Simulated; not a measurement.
## Barrier of one jump, Li in SiC

All numbers below come from an electronic-structure code, DFT PBE, scalar-relativistic, plane waves, PAW. Settings: 420 eV cutoff, 2×2×2 k-mesh, Gaussian smearing of 0.02 eV, no spin polarisation.

Host crystal, relaxed:

```cif
data_structure
_symmetry_space_group_name_H-M 'P 1'
_symmetry_Int_Tables_number 1
_cell_length_a 3.0919
_cell_length_b 3.0919
_cell_length_c 5.0743
_cell_angle_alpha 90.000
_cell_angle_beta 90.000
_cell_angle_gamma 120.000
_cell_volume 42.01
loop_
_atom_site_label
_atom_site_type_symbol
_atom_site_fract_x
_atom_site_fract_y
_atom_site_fract_z
_atom_site_occupancy
Si1 Si 0.33333 0.66667 0.49958 1
Si2 Si 0.66667 0.33333 0.99958 1
C1 C 0.33333 0.66667 0.87542 1
C2 C 0.66667 0.33333 0.37542 1
```

In a supercell of 32 host sites, interstitial Li hops to an equivalent place, moving 2.54 Å between the relaxed ends. Climbing-image nudged elastic band at fixed cell with images 0 (start) to 6 (end), the path measured over all atoms, converged to 0.05 eV/Å; the order of the saddle wasn't checked, and the small cell leaves errors of about a tenth of an eV.

Supercell rows in host cell vectors: 0 -2 0; -2 0 0; 0 0 -2. Li was set at (0.000, 0.000, 0.208) of the host cell.

At the relaxed start Li has 3 C at 1.94 Å, 3 Si at 2.22 Å, 3 Si at 2.31 Å.

(1) What barrier does the band give, and what surrounds the atom at the top?

Results:

(1) 1.82 eV at image 3, where Li has 3 C at 1.85 Å, 3 Si at 1.96 Å.

Cost: 1 run of about 5.1 core-minutes, on AMD EPYC 7B13 (Zen 3) (shared hosts).